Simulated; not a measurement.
**How far is PAW off for MgNi3C?**

```
CELL_PARAMETERS angstrom
3.80890 0.00000 0.00000
0.00000 3.80890 0.00000
0.00000 0.00000 3.80890
ATOMIC_POSITIONS crystal
Mg 0.00000 0.00000 0.00000
Ni 0.00000 0.50000 0.50000
Ni 0.50000 0.00000 0.50000
Ni 0.50000 0.50000 0.00000
C 0.50000 0.50000 0.50000
```

Atom numbers follow the list: Mg1, Ni2, Ni3, Ni4, C5.

The cell is COD entry 1100063, as deposited and not checked against the literature; nothing was relaxed.

Methods: DFT, PBE, PAW with the program's default frozen-core files, scalar-relativistic; DFT, PBE, all-electron PAW with datasets made for the crystal, scalar-relativistic; DFT, PBE, all-electron LAPW, scalar-relativistic.

For PAW: a Γ-centred 7×7×7 k mesh, Fermi–Dirac smearing of 0.05 eV, cutoff 420 eV, spin-polarised from start moments Ni2 1.5, Ni3 1.5, Ni4 1.5 μB (the moments died away, and the run ended non-magnetic). The crystal-made all-electron datasets (AE datasets) take a cutoff of 440 eV at this cell. LAPW targets a basis error of 1 meV/atom. The runs share mesh, smearing and spin set-up. Plane-wave (PAW) pressures include the program's estimate of the Pulay term.

Stress and pressure are positive in compression.

In a metal, gradients converge slowly with the k mesh: the values move by tens of per cent from one mesh to another, at times in sign, so only the comparison on one mesh counts.

Levels count from the Fermi level.

| quantity | PAW | AE datasets | LAPW |
| --- | --- | --- | --- |
| pressure (GPa) | 1.36 | 1.26 | 1.26 |
| highest filled level at X (eV) | -0.733 | -0.727 | -0.727 |
| lowest empty level at X (eV) | 0.140 | 0.143 | 0.143 |
| highest filled level at M (eV) | -0.109 | -0.113 | -0.113 |
| lowest empty level at M (eV) | 1.249 | 1.252 | 1.252 |
| highest filled level at Γ (eV) | -0.470 | -0.494 | -0.494 |
| lowest empty level at Γ (eV) | 3.217 | 3.230 | 3.230 |
| field gradient Vzz at Ni2 (10²¹ V/m²) | 2.69 | 3.08 | – |

PAW's pressure differs from the LAPW value by +0.10 GPa.

Timing: 3 timed runs behind this (inputs of 5 atoms) took 31 to 69 s of wall time each, on 2 threads (processor not recorded). The program was a development build.
